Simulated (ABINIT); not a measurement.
Set up this calculation in ABINIT 10.8.3 (patched build), as the native input.

```
Task                                            : single point
Functional                                      : PBE
Potentials or basis                             : JTH PAW PBE v2.0
Cutoff                                          : 599 eV
k mesh                                          : 8 × 8 × 3
Occupations                                     : fermi-dirac, width 0.05 eV
Spin                                            : no spin polarisation
Fine-grid cutoff                                : 1197.3 eV
Exchange and correlation inside the PAW spheres : full angular mesh (pawxcdev 0, this build's default; the released program takes 1)
```

The structure of GeS2 lies in POSCAR:

```
GeS2
1.0
    3.4873495500      0.0000000000      0.0000000000
    0.0000000000      3.4873495500      0.0000000000
    0.0000000000      0.0000000000     11.3804262100
Ge S
2 4
Direct
    0.5000000000      0.5000000000      0.0000000000  Ge
    0.0000000000      0.0000000000      0.5000000000  Ge
    0.5000000000      0.0000000000      0.1234563400  S
    0.5000000000      0.0000000000      0.6234563400  S
    0.0000000000      0.5000000000      0.3765436600  S
    0.0000000000      0.5000000000      0.8765436600  S
```

Measurements of this composition are mostly on another form, of space group No. 14.

One way to write it, as run:

run.abi

```
pp_dirpath "./"
pseudos "Ge.GGA_PBE-JTH.xml, S.GGA_PBE-JTH.xml"

structure "poscar:POSCAR"
natom 6

ecut 22.0
pawecutdg 44.0

kptopt 1
ngkpt 8 8 3
nshiftk 1
shiftk 0.0 0.0 0.0

ixc 11

nband 32
occopt 3
tsmear 0.05 eV

nstep 100
tolvrs 1.0e-9

iomode 3
prtwf 0
prtden 0
prteig 0
prtebands 0
enunit 2
prtvol 2
```

Potentials or basis: JTH PAW PBE v2.0.

The run is started by

```sh
$ abinit run.abi > log 2>&1
```

Results of the run:

```yaml
Pressure: 2.4 GPa
Largest_force: 0.319 eV/Å
Band_gap_on_the_k_mesh: 1.13 eV, indirect (least direct gap 1.37 eV)
Valence_electrons_inside_the_program's_atomic_spheres: Ge 12.40, 12.38; S 3.58
```

Caveat: an odd mesh through Γ misses points on the zone boundary, where band edges often lie; this functional lacks dispersion, which binds the layers, so the pressure and a relaxed spacing across them are unreliable.

Run time: 2.3 min on 1 thread of Intel(R) Xeon(R) 6975P-C (Granite Rapids), with other jobs on the host, peak memory 0.26 GiB.
